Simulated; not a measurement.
## LuHg: levels along high-symmetry lines

```
CELL_PARAMETERS angstrom
3.61003 0.00000 0.00000
0.00000 3.61003 0.00000
0.00000 0.00000 3.61003
ATOMIC_POSITIONS crystal
Lu 0.50000 0.50000 0.50000
Hg 0.00000 0.00000 0.00000
```

Atom numbers follow the list: Lu1, Hg2.

Structure from Materials Project entry mp-2522 (possibly hypothetical), not relaxed further.

Spin–orbit coupling is left out, though it moves levels of the heavy atoms by tenths of an eV or more.

Computed with DFT, PBE, all-electron LAPW, scalar-relativistic.

The runs use a Γ-centred 10×10×10 k mesh, Fermi–Dirac smearing of 0.05 eV, basis error target 0.5 meV/atom, no spin polarisation.

Points in fractions of the reciprocal vectors of this cell: Γ (0, 0, 0), X (0, 0.5, 0), M (0.5, 0.5, 0), R (0.5, 0.5, 0.5). The path joins them by straight lines in the order Γ–X–M–Γ–R–X–R–M; legs that retrace an earlier one aren't tabulated. Energies are in eV from the Fermi level.

Question: Metal or insulator at this level of theory?

Answer: No gap opens: metallic or semimetallic.

Question: Tabulate bands 32 to 38, counted from the lowest band of the run, along the path.

Answer: 
| k (1/Å) | point | band 32 | band 33 | band 34 | band 35 | band 36 | band 37 | band 38 |
| --- | --- | --- | --- | --- | --- | --- | --- | --- |
| 0.00 | Γ | -5.64 | -5.62 | 0.44 | 0.44 | 4.40 | 4.40 | 4.40 |
| 0.22 |  | -5.63 | -5.61 | 0.22 | 0.39 | 3.12 | 3.12 | 3.50 |
| 0.44 |  | -5.62 | -5.60 | -1.03 | 0.27 | 2.09 | 2.09 | 3.33 |
| 0.65 |  | -5.60 | -5.58 | -2.96 | 0.15 | 1.44 | 1.44 | 4.12 |
| 0.87 | X | -5.57 | -5.14 | -4.54 | 0.10 | 1.22 | 1.22 | 4.08 |
| 1.09 |  | -5.58 | -5.13 | -4.16 | 0.31 | 0.99 | 1.46 | 3.94 |
| 1.31 |  | -5.60 | -5.05 | -3.18 | 0.34 | 0.76 | 2.12 | 3.66 |
| 1.52 |  | -5.61 | -4.81 | -1.89 | -0.50 | 0.81 | 2.92 | 3.42 |
| 1.74 | M | -5.61 | -4.61 | -0.93 | -0.93 | 0.30 | 3.33 | 3.33 |
| 2.05 |  | -5.60 | -5.18 | -1.69 | -0.70 | 1.07 | 2.71 | 3.44 |
| 2.36 |  | -5.61 | -5.58 | -1.02 | -0.20 | 1.10 | 2.19 | 3.75 |
| 2.66 |  | -5.63 | -5.60 | 0.24 | 0.25 | 1.91 | 2.78 | 4.18 |
| 2.97 | Γ | -5.64 | -5.62 | 0.44 | 0.44 | 4.40 | 4.40 | 4.40 |
| 3.35 |  | -5.63 | -5.60 | 0.26 | 0.26 | 1.29 | 2.99 | 2.99 |
| 3.72 |  | -5.62 | -5.61 | -0.24 | -0.24 | 0.35 | 2.18 | 2.18 |
| 4.10 |  | -5.62 | -4.25 | -1.46 | -1.46 | 1.01 | 3.29 | 3.33 |
| 4.48 | R | -5.62 | -2.08 | -2.08 | -2.08 | -1.62 | 5.21 | 5.21 |
| 4.79 |  | -5.62 | -3.77 | -1.91 | -1.58 | 0.82 | 3.14 | 3.38 |
| 5.09 |  | -5.62 | -4.79 | -2.46 | -0.42 | 1.70 | 2.71 | 2.72 |
| 5.40 |  | -5.60 | -5.11 | -3.84 | 0.53 | 0.73 | 1.73 | 3.71 |
| 5.71 | X | -5.57 | -5.14 | -4.54 | 0.10 | 1.22 | 1.22 | 4.08 |
| 6.94 | R | -5.62 | -2.08 | -2.08 | -2.08 | -1.62 | 5.21 | 5.21 |
| 7.16 |  | -5.62 | -3.23 | -1.94 | -1.94 | 0.04 | 3.28 | 4.89 |
| 7.38 |  | -5.61 | -4.06 | -1.57 | -1.57 | 1.64 | 2.28 | 4.21 |
| 7.59 |  | -5.61 | -4.48 | -1.14 | -1.14 | 0.63 | 3.59 | 3.59 |
| 7.81 | M | -5.61 | -4.61 | -0.93 | -0.93 | 0.30 | 3.33 | 3.33 |

Time and hardware: the run behind this (2 atoms in its input) took 43 s on one thread (processor not recorded). The program was a development build.
